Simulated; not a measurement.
Crystal: NbRh.

```xyz
4
Lattice="4.5100 0.0000 0.0000 0.0000 2.8130 0.0000 0.0000 0.0000 4.8080" Properties=species:S:1:pos:R:3 pbc="T T T"
Rh    3.3825    1.4065    1.5770
Rh    1.1275    1.4065    3.2310
Nb    3.3825    0.0000    3.9329
Nb    1.1275    0.0000    0.8751
```

Base run:

| Property | Result |
| --- | --- |
| Program | unnamed code |
| Functional | r2SCAN |
| Potentials or basis | built-in PAW |
| Cutoff | 500 eV |
| Density cutoff | 2000 eV |
| k mesh | 5 × 7 × 5 |
| Occupations | fermi-dirac, width 0.05 eV |
| Spin | no spin polarisation |
| Hubbard terms | Nb d U = 5 eV, Rh d U = 5 eV |

Its results: band gap on the k mesh none (metal or under the smearing width); pressure 12.9 GPa; largest force 1.033 eV/Å.

The run is repeated on the same cell with these changes: hubbard terms from Nb d U = 5 eV, Rh d U = 5 eV to Nb d U = 3 eV, Rh d U = 3 eV. What comes out?

Band gap on the k mesh none (metal or under the smearing width); pressure 8.8 GPa; largest force 0.824 eV/Å.

Caveats: U without spin polarisation on a metal has little footing; the PAW data sets come from PBE, with cores solved anew for the run's functional, which leaves a small shift of forces and pressure; the U is typed as a test and isn't derived for this compound; forces of over 1 eV/Å show positions far from the minimum, so gaps and moduli don't describe the material at rest (some runs).

Not every run made on this cell is shown here.

Of two timed runs behind this (r2SCAN+U single point; inputs of 4 atoms), the shorter took 8.5 s of wall time and the longer 9.2 s, on 2 threads of Arm Neoverse V2. Launch command: `dft run input.yaml --threads 2 --pin off --max-ram 5632MiB --backend cpu --events-out ev --progress --plain --runs-dir out`. The hosts were shared with other jobs. The program was a development build.
